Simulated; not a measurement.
Crystal: PbS.

```
Pb S
1.0
     4.08970    0.00000    0.00000
    -2.04485    3.54178    0.00000
     0.00000    0.00000    3.78817
Pb S
1 1
Direct
  0.00000 0.00000 0.00000
  0.66667 0.33333 0.50000
```

Measurements of this composition are mostly on another form, of space group No. 225.

* Program: an electronic-structure code
* Task: relaxation of cell and atoms
* Functional: r2SCAN
* Dispersion: D3(BJ)+ATM
* Potentials or basis: all-electron LAPW, scalar-relativistic
* Basis error allowed: 0.001 eV/atom
* k mesh: 8 × 8 × 7
* Occupations: fermi-dirac, width 0.05 eV
* Spin: no spin polarisation

At the start: volume 27.44 Å³/atom.

Problem. Where does the relaxation end?

Solution. Over 5 steps the energy falls by 5.0 meV/atom and the volume is 26.52 Å³/atom (-3.3 %); space group P-6m2 (No. 187, to 0.05 Å).

Step by step:
| step | energy change (eV) | largest force (eV/Å) | volume (Å³) |
| --- | --- | --- | --- |
| 1 | 0.0000 | 0.0000 | 54.87 |
| 2 | -0.0082 | 0.0000 | 52.28 |
| 3 | -0.0100 | 0.0000 | 53.04 |
| 4 | -0.0100 | 0.0000 | 53.03 |
| 5 | -0.0100 | 0.0000 | 53.03 |

Final structure:
```xyz
2
Lattice="4.0303 0.0000 0.0000 -2.0151 3.4903 0.0000 0.0000 0.0000 3.7701" Properties=species:S:1:pos:R:3 pbc="T T T"
Pb    0.0000    0.0000    0.0000
S     2.0151    1.1634    1.8850
```

Time and hardware: the run behind this (2 atoms in its input) took 52 s of wall time on one thread of Arm Neoverse V2, with a peak memory of 0.37 GiB. Launch command: `dft run input.yaml --threads 1 --pin off --max-ram 3072MiB --backend cpu --events-out ev --progress --plain --runs-dir out`. The host was shared with other jobs. The program was a development build.
